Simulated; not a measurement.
In2Ag, 6 atoms in the cell. Symmetry: I4/mcm, No. 140, tetragonal system. The conventional cell has a = 6.869 Å, b = 6.869 Å, c = 5.604 Å, α = 90.00°, β = 90.00°, γ = 90.00°. Around In (site symmetry m2m) lie 4 Ag at 2.94 Å and 3 In at 3.07 to 3.32 Å. Ag (site symmetry 422) has 2 Ag at 2.80 Å and 8 In at 2.94 Å as nearest neighbours. 

| Item | Value |
| --- | --- |
| Program | unnamed code |
| Task | relaxation of cell and atoms |
| Functional | PBEsol |
| Potentials or basis | PseudoDojo standard (PBEsol files) |
| Cutoff | 1116 eV |
| Density cutoff | 4463 eV |
| k mesh | 6 × 6 × 6 |
| Occupations | fermi-dirac, width 0.05 eV |
| Spin | no spin polarisation |

Potentials or basis: PseudoDojo standard (PBEsol files).

Command:

```sh
$ dft run input.yaml --threads 2 --pin off --max-ram 5632MiB --backend cpu --events-out ev --progress --plain --runs-dir out
```

Hardware: 2 threads of Arm Neoverse V2 (shared host).

Task: How long does it take, and how much memory?

Result: It took 2.5 min on 2 threads of Arm Neoverse V2, on a shared host, peak memory 1 GiB. Counts: scf iterations 39, plane waves 11079, k points 30, bands 54, ion steps 7.
